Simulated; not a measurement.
Runs of the program on GeI2. The structure is trigonal, space group P-3m1 (No. 164). Conventional cell: a = 4.130 Å, b = 4.130 Å, c = 6.790 Å, α = 90.00°, β = 90.00°, γ = 120.00°. Around I (site symmetry 3m) lie 3 Ge at 2.93 Å. Ge (site symmetry -3m) has 6 I at 2.93 Å as nearest neighbours.

```tsv
task	level	spin	cell	k mesh	points for each segment of the path	gap on the mesh (eV)	pressure (GPa)	relaxed volume (Å³/atom)	largest force (eV/Å)
relaxation of cell and atoms	PBEsol+D4	off	relaxed	8 × 8 × 4	-	1.74	0.0	(a)	-
relaxation of cell and atoms	LDA	off	relaxed	8 × 8 × 4	-	1.73	0.0	32.97	-
relaxation of cell and atoms	PBEsol	off	relaxed	8 × 8 × 4	-	1.87	0.0	35.05	-
band structure	PBE	off	as given	6 × 6 × 3	14	1.93	4.1	-	0.47
relaxation of cell and atoms	PBEsol+D3(BJ)	off	relaxed	8 × 8 × 4	-	1.67	0.0	(b)	-
relaxation of cell and atoms	BLYP	off	relaxed	8 × 8 × 4	-	2.13	0.0	58.76	-
band structure	PBE	SOC, no magnetisation	as given	6 × 6 × 3	14	1.82	4.1	-	0.49
```

Alike in all rows: potentials or basis built-in PAW; cutoff (eV) 420; smearing fermi-dirac 0.05 eV.

Q: Estimate the missing entries.

A: (a) 33.05; (b) 32.26.

Caveats: spin-orbit coupling is left out, which moves the levels of the heavy elements (some runs); the plane-wave basis is chosen anew once the cell has moved, so the energies of steps on either side of that aren't comparable (some runs); the PAW data sets come from PBE, with cores solved anew for the run's functional, which leaves a small shift of forces and pressure (some runs); this functional lacks dispersion, which binds the layers, so the pressure and a relaxed spacing across them are unreliable (some runs); the k mesh misses the band edges, so the gap on the mesh is wider than the one along the path (some runs); the cell's inner coordinates are idealised or old, which leaves forces on the atoms (some runs); the volume moved by over 15 % (some runs).

A k mesh can miss the band edges, and rows without SOC leave out spin-orbit coupling on Ge, I.

Wall-clock times with 3 atoms in the input: PBE band structure, 5.7 s; PBEsol cell relaxation, 16 s; PBEsol+D4 cell relaxation, 18 s; LDA cell relaxation, 18 s; PBEsol+D3(BJ) cell relaxation, 21 s; PBE band structure with spin-orbit coupling, 70 s; BLYP cell relaxation, 1.8 min. They ran on 2 threads of Arm Neoverse V1. Launch command: `dft run input.yaml --threads 2 --pin off --max-ram 5632MiB --backend cpu --events-out ev --progress --plain --runs-dir out`. Each time covers all that its run computed. The hosts were shared, so the times are rough. The program was a development build.
